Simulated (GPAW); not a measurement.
# SmSb in GPAW: convergence with k mesh

Input of the first run (k mesh 2 × 2 × 2); the others differ in this setting and in those tied to it:

The input run.py:

```python
from ase import Atoms
from ase.dft.bandgap import bandgap
from ase.io import write
from ase.units import GPa
from gpaw import GPAW, PW

atoms = Atoms(['Sm', 'Sb'],
              cell=[[0.0, 3.134, 3.134],
                    [3.134, 0.0, 3.134],
                    [3.134, 3.134, 0.0]],
              scaled_positions=[[0.5, 0.5, 0.5],
                                [0.0, 0.0, 0.0]],
              pbc=True)
atoms.set_initial_magnetic_moments([5.0, 0.0])

calc = GPAW(mode=PW(800),
            xc='LDA',
            kpts={'size': (2, 2, 2), 'gamma': True},
            occupations={'name': 'fermi-dirac', 'width': 0.05},
            nbands=30,
            convergence={'density': 1e-05, 'energy': 1e-05},
            maxiter=100,
            txt='gpaw.txt')
atoms.calc = calc
energy = atoms.get_potential_energy()
forces = atoms.get_forces()
stress = atoms.get_stress()
calc.write('gs.gpw')
write('result.traj', atoms)
print(f'Energy: {energy:.6f} eV')
print('Forces (eV/A):')
print(forces.round(4))
print('Stress (GPa):', (stress / GPa).round(3))
print('Moments:', calc.get_magnetic_moments().round(3))
print('Fermi level:', round(calc.get_fermi_level(), 4), 'eV')
print(f'Gap: {bandgap(calc)[0]:.4f} eV, direct: {bandgap(calc, direct=True)[0]:.4f} eV')
```

Potentials or basis: the program's PAW data sets (release 1.2.1) made for this functional, pw.

Run with:

```console
$ OMP_NUM_THREADS=1 python run.py
```

Hardware: 1 thread of Arm Neoverse V1 (shared host).

```tsv
k mesh	energy less the tightest run, at zero smearing (meV/atom)	pressure (GPa)	largest site moment (μB)	SCF cycles	CPU time (s)	peak memory (GiB)
2 × 2 × 2	259.21	-0.26	5.43	15	26	0.23
3 × 3 × 3	19.71	-0.04	5.37	15	31	0.23
4 × 4 × 4	-4.51	-0.46	5.36	14	55	0.24
5 × 5 × 5	-3.48	-0.63	5.34	15	68	0.25
6 × 6 × 6	-3.35	-0.64	5.34	15	110	0.27
7 × 7 × 7	-0.47	-0.67	5.33	15	130	0.28
8 × 8 × 8	0.03	-0.66	5.33	15	180	0.31
10 × 10 × 10	0.00	-0.65	5.33	16	300	0.39
```

Against the tightest run, the energy stays within 1 meV/atom from 7 × 7 × 7 on; the pressure stays within 0.1 GPa from 5 × 5 × 5 on; the largest site moment stays within 0.02 μB from 5 × 5 × 5 on. Meshes of other sizes hit other points, so gaps and Fermi surfaces needn't settle smoothly. The tightest run that finished is the yardstick and may itself not be fully converged.

Caveat, for the tightest run too: one-centre terms of the f shell are cut off; the magnetic or orbital state may not be the lowest; spin-orbit coupling is left out, which moves the levels of the heavy elements; without U or exact exchange the f levels are misplaced, which can close gaps and shift moments and volumes. The state reached can hang on the start; a lower one may exist.
